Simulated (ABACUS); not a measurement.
Runs of ABACUS 3.10.1 on Au. The structure is cubic, space group Fm-3m (No. 225). Conventional cell: a = 4.070 Å, b = 4.070 Å, c = 4.070 Å, α = 90.00°, β = 90.00°, γ = 90.00°. Around Au (site symmetry m-3m) lie 12 Au at 2.88 Å. 

```csv
task,level,potentials or basis,cell,k mesh,cutoff (eV),max steps of the relaxation,force threshold,optimiser,stress threshold,symmetry key,mesh quality,gap on the mesh (eV),pressure (GPa),relaxed volume (Å³/atom)
relaxation of cell and atoms,LDA-PW92,"PseudoDojo NC SR 0.4.1 LDA stringent, plane waves",relaxed,9 × 9 × 9,1034,60,0.005 eV/Å,cg,1 kbar,1,not flagged,none,-0.1,(a)
single point,LDA-PW92,"PseudoDojo NC SR 0.4.1 LDA stringent, plane waves",as given,9 × 9 × 9,1034,-,-,-,-,1,not flagged,none,-3.5,-
relaxation of cell and atoms,revPBE,"PseudoDojo NC SR 0.5 PBE standard, plane waves",relaxed,9 × 9 × 9,1034,60,0.005 eV/Å,cg,1 kbar,1,not flagged,none,-0.1,18.24
single point,TASK,"SG15 ONCV 1.2 PBE, plane waves",as given,7 × 7 × 7,1197,-,-,-,-,1,coarse,none,523.6,-
single point,revPBE,"PseudoDojo NC SR 0.5 PBE standard, plane waves",as given,9 × 9 × 9,1034,-,-,-,-,1,not flagged,none,13.2,-
```

Alike in all rows: no spin polarisation; smearing fermi-dirac 0.05 eV.

Problem. Fill in the values left out.

Solution. (a) 16.54.

Caveats: some runs use coarse meshes; the potentials were made for another functional, which shifts forces and pressure (some runs); the pressure on the cell as given is tens of GPa (some runs).

A k mesh can miss the band edges, and the runs leave out spin-orbit coupling on Au.

A gap of «none» marks a metal or a gap under the smearing width.

Wall-clock times: LDA-PW92 band structure, 2.9 s; revPBE band structure, 3.3 s; LDA-PW92 cell relaxation, 3.8 s; TASK band structure, 11 s; revPBE cell relaxation, 11 s. They ran on 4 MPI ranks of various AMD EPYC and Intel Xeon processors. The times give a sense of scale, and aren't a controlled comparison. The hosts were shared, so the times are rough.
